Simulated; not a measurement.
GeSe2 (I-42d), random displacements

The calculation used an electronic-structure code, DFT PBE, scalar-relativistic, plane waves, PAW. Settings: plane waves to 420 eV, k-mesh 6×6×6 (Γ-centred), Gaussian smearing 0.05 eV. No spin polarisation. Energies are free energies at this smearing, counted from the undisturbed cell; pressure is positive in compression.

Reference structure (as given, not relaxed at this level; this form isn't the usual structure):

```
CELL_PARAMETERS angstrom
-2.96832 2.96832 4.78565
2.96832 -2.96832 4.78565
2.96832 2.96832 -4.78565
ATOMIC_POSITIONS crystal
Ge 0.75000 0.25000 0.50000
Ge 0.00000 0.00000 0.00000
Se 0.63704 0.62500 0.51204
Se 0.37500 0.88704 0.01204
Se 0.87500 0.36296 0.98796
Se 0.11296 0.12500 0.48796
```

After a displacement of all atoms with no net shift and a strain of the cell, the run gives ΔE = 46.4 meV/atom; stress (xx, yy, zz, yz, xz, xy; compression positive) (3.03, 3.73, 2.67, 1.01, -1.51, 1.12) GPa; gap on the mesh 1.46 eV.

```
atom Fx (eV/Å) Fy Fz
 Ge1      1.850   0.106   0.435
 Ge2     -0.640  -1.152   0.482
 Se3      0.294   0.295   0.227
 Se4     -1.085  -0.915  -0.829
 Se5     -0.353   0.110  -0.371
 Se6     -0.066   1.557   0.055
```

Q: Which displacements (Å, in the unstrained cell) and strain were applied?

A:
| atom | ux | uy | uz |
| --- | --- | --- | --- |
| Ge1 | -0.08 | 0.00 | -0.08 |
| Ge2 | 0.01 | 0.02 | -0.05 |
| Se3 | -0.03 | -0.02 | -0.06 |
| Se4 | 0.02 | 0.03 | 0.02 |
| Se5 | 0.01 | 0.06 | 0.12 |
| Se6 | 0.07 | -0.09 | 0.06 |
Strain (Voigt, engineering shear): (0.0069, 0.0066, -0.0181, -0.0047, 0.0103, 0.0019).

Cost: 1 run of about 1.8 core-minutes, on Arm Neoverse V2 (shared hosts).